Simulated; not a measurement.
The cell comes from COD entry 1539168, which wasn't checked; take it as a given geometry. The listed cell was then made from it by scaling, straining or moving an atom.

An input for NbN: DFT, LDA, PAW with the program's default frozen-core files, scalar-relativistic. The PAW files were made with PBE; their cores are remade for this functional.

Command: `dft run input.yaml --threads 1 --pin off --max-ram 4096MiB --backend cpu --events-out ev --progress --plain --runs-dir out` The run took 5.6 s on 1 thread of Intel(R) Xeon(R) Platinum 8259CL CPU @ 2.50GHz (Skylake/Cascade Lake), with other jobs on the host, peak memory 0.44 GiB.

```yaml
crystal:
  lattice:
    - [2.9570779826, 0.0, 0.0]
    - [-1.4785389914, 2.5609046539, 0.0]
    - [0.0, 0.0, 5.5194781225]
  atoms:
    - { symbol: Nb, position: [0.3333333333, 0.6666666667, 0.25] }
    - { symbol: Nb, position: [0.6666666667, 0.3333333333, 0.75] }
    - { symbol: "N", position: [0.0, 0.0, 0.0] }
    - { symbol: "N", position: [0.0, 0.0, 0.5] }
kpoints:
  mp_grid: { grid: [13, 13, 6] }
scf:
  occupations: { method: fermi_dirac, width: 0.03 }
hamiltonian:
  xc: lda
  pseudopotentials: { kind: paw }
output:
  forces: true
  stress: true
  eigenvalues: true
  efg: { contact_densities: true }
```

The results part of the log:

```
SCF 1 converged in 6 iterations: F = -9638.425764 eV  dr2 = 1.76e-9
  greatest PAW one-centre occupation: 0.997 electrons in one spin orbital (limit 2), on the Nb atom at site 1 (counted from 0), in its partial waves of l = 0
SCF converged after 6 iterations
Free energy (F): -9638.425764 eV
Harris-Foulkes:  -9638.425764 eV  (|F-HF|=1.27e-9)
Internal energy: -9638.423474 eV  (E = F + TS)
E sigma→0 (E₀):  -9638.424619 eV
Entropy (-TS):   -0.002290 eV (-0.572 meV/atom)
Fermi energy:    20.245107 eV
--- Per-component energies (eV) ---
  E_band       = -19.295774
  E_kinetic    = 1058.559594
  E_local      = -1437.109038  (includes V_loc(G=0)·N_el)
  E_nonlocal   = 338.492433
  E_hartree    = 431.658548
  E_xc         = -471.616302
  E_vxc        = -582.295033  (∫ρ·V_xc dr)
  E_paw        = -6165.259454  (= ΣΔE_a)
  E_vpaw       = -260.259784  (= ΣTr[D̂ρ^β])
  E_aug_tail   = 0.000200  (compensation charges beyond the density's cutoff)
  E_ewald      = -3394.160934
  E_core_change = 1.011477  (= ΣΔE_core)
  E_smearing   = -0.002290  (= −TS)
  E_closure    = 0.000000  (closes the sum)
  Σ components = -9638.425764   (vs F -9638.425764, Δ=0.00e0)
--- Forces (eV/Å), atoms counted from 1 ---
  atom   1  Nb     0.00000000     0.00000000     0.00000000
  atom   2  Nb    -0.00000000    -0.00000000     0.00000000
  atom   3  N     -0.00000000     0.00000000    -0.00000000
  atom   4  N     -0.00000000     0.00000000    -0.00000000
  max |Σ_I F_I| component: 2.78e-17 eV/Å
--- Stress (GPa, compression-positive) ---
       -5.854373       0.000000       0.000000
        0.000000      -5.854373       0.000000
        0.000000       0.000000      -6.995379
  P = ⅓ Tr σ = -6.2347 GPa (-62.347 kbar)
--- PAW observables at the nuclei: V_zz in 10²¹ V/m², potentials from the cell's mean, atoms counted from 1 ---
  atom   1  Nb V_zz =    +4.021371   η = 0.0000   by run symmetry: allowed
            electrostatic potential = -6146.180965 V   contact ρ = 538566.169173 e/Å³
  atom   2  Nb V_zz =    +4.021371   η = 0.0000   by run symmetry: allowed
            electrostatic potential = -6146.180965 V   contact ρ = 538566.169173 e/Å³
  atom   3  N  V_zz =    -0.807664   η = 0.0000   by run symmetry: allowed
            electrostatic potential = -526.219401 V   contact ρ = 1390.439214 e/Å³
  atom   4  N  V_zz =    -0.807664   η = 0.0000   by run symmetry: allowed
            electrostatic potential = -526.219401 V   contact ρ = 1390.439214 e/Å³
--- Band table (eV; the first three rows and the last of 84) ---
  k-point 0: bands = ["-35.6336", "-35.5473", "-12.4551", "-11.5815", "-11.2002", "-11.2002", "-11.1606", "-11.1606", "2.9251", "5.5757", "11.3358", "14.9635", "14.9635", "16.0784", "16.0784", "17.2949", "17.4559", "19.1437", "19.1437", "20.5195", "20.5195", "20.8973"]
  k-point 1: bands = ["-35.6279", "-35.5531", "-12.4006", "-11.6446", "-11.1975", "-11.1975", "-11.1632", "-11.1632", "3.0737", "5.3423", "11.6413", "14.9917", "14.9917", "15.9155", "15.9155", "16.0964", "18.5227", "19.4525", "19.4525", "20.6784", "20.6784", "20.8504"]
  k-point 2: bands = ["-35.6122", "-35.5690", "-12.2491", "-11.8133", "-11.1903", "-11.1903", "-11.1705", "-11.1705", "3.4909", "4.7737", "12.4401", "14.7847", "15.0913", "15.0913", "15.5878", "15.5878", "19.4756", "20.1726", "20.1726", "20.6557", "21.0077", "21.0077"]
  k-point 83: bands = ["-35.4142", "-35.4142", "-12.1207", "-12.1207", "-11.9506", "-11.9506", "-11.6021", "-11.6021", "4.8393", "4.8393", "12.2404", "12.2404", "14.0771", "14.0771", "15.2536", "15.2536", "19.5018", "19.5018", "22.0651", "22.0651", "23.7497", "23.7497"]
```
